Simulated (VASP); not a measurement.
Here is a VASP 6.6.1 calculation.

File INCAR:

```
ALGO = Normal
EDIFF = 1E-6
EDIFFG = -0.005
ENCUT = 600
GGA = PS
IBRION = 2
ISIF = 3
ISMEAR = 0
LASPH = True
LCHARG = False
LREAL = False
LWAVE = False
NELM = 100
NSW = 100
PREC = Accurate
SIGMA = 0.02
```

File KPOINTS:

```
k-points
0
Gamma
  6 6 6
```

File POSCAR:

```
CsCaF3
1.0
    4.5205310300      0.0000000000      0.0000000000
    0.0000000000      4.5205310300      0.0000000000
    0.0000000000      0.0000000000      4.5205310300
Cs Ca F
1 1 3
Direct
    0.0000000000      0.0000000000      0.0000000000
    0.5000000000      0.5000000000      0.5000000000
    0.0000000000      0.5000000000      0.5000000000
    0.5000000000      0.0000000000      0.5000000000
    0.5000000000      0.5000000000      0.0000000000
```

Potentials or basis: VASP PAW PBE potentials, release 64 (Cs_sv, Ca_sv, F).

Command:

```sh
$ cat potpaw_PBE.64/Cs_sv/POTCAR potpaw_PBE.64/Ca_sv/POTCAR potpaw_PBE.64/F/POTCAR > POTCAR
$ mpirun -np 1 vasp_std > vasp.out
```

Question: Estimate the relaxed volume.

Answer: 18.17 Å³/atom.

Question: What does it give for the band gap on the k mesh?

Answer: 7.07 eV, indirect (least direct gap 7.08 eV).

Question: Predict the space group after relaxing (to 0.05 Å).

Answer: Pm-3m (No. 221).

Question: What does it give for the relaxed cell?

Answer: a = 4.496 Å, b = 4.496 Å, c = 4.496 Å, α = 90.00°, β = 90.00°, γ = 90.00°.

Final structure:
```cif
data_structure
_symmetry_space_group_name_H-M 'P 1'
_symmetry_Int_Tables_number 1
_cell_length_a 4.4958
_cell_length_b 4.4958
_cell_length_c 4.4958
_cell_angle_alpha 90.000
_cell_angle_beta 90.000
_cell_angle_gamma 90.000
_cell_volume 90.87
loop_
_atom_site_label
_atom_site_type_symbol
_atom_site_fract_x
_atom_site_fract_y
_atom_site_fract_z
_atom_site_occupancy
Cs1 Cs 0.00000 0.00000 0.00000 1
Ca1 Ca 0.50000 0.50000 0.50000 1
F1 F 0.00000 0.50000 0.50000 1
F2 F 0.50000 0.00000 0.50000 1
F3 F 0.50000 0.50000 0.00000 1
```

Caveat: the PAW data sets were made with another functional, which shifts forces and pressure a little; spin-orbit coupling is left out, which moves the levels of the heavy elements. A k mesh can miss the band edges.

The PBEsol cell relaxation behind this (5 atoms in its input) took 1.7 min of wall time on one MPI rank of Intel Xeon Platinum 8375C (Ice Lake). The host was shared with other jobs.
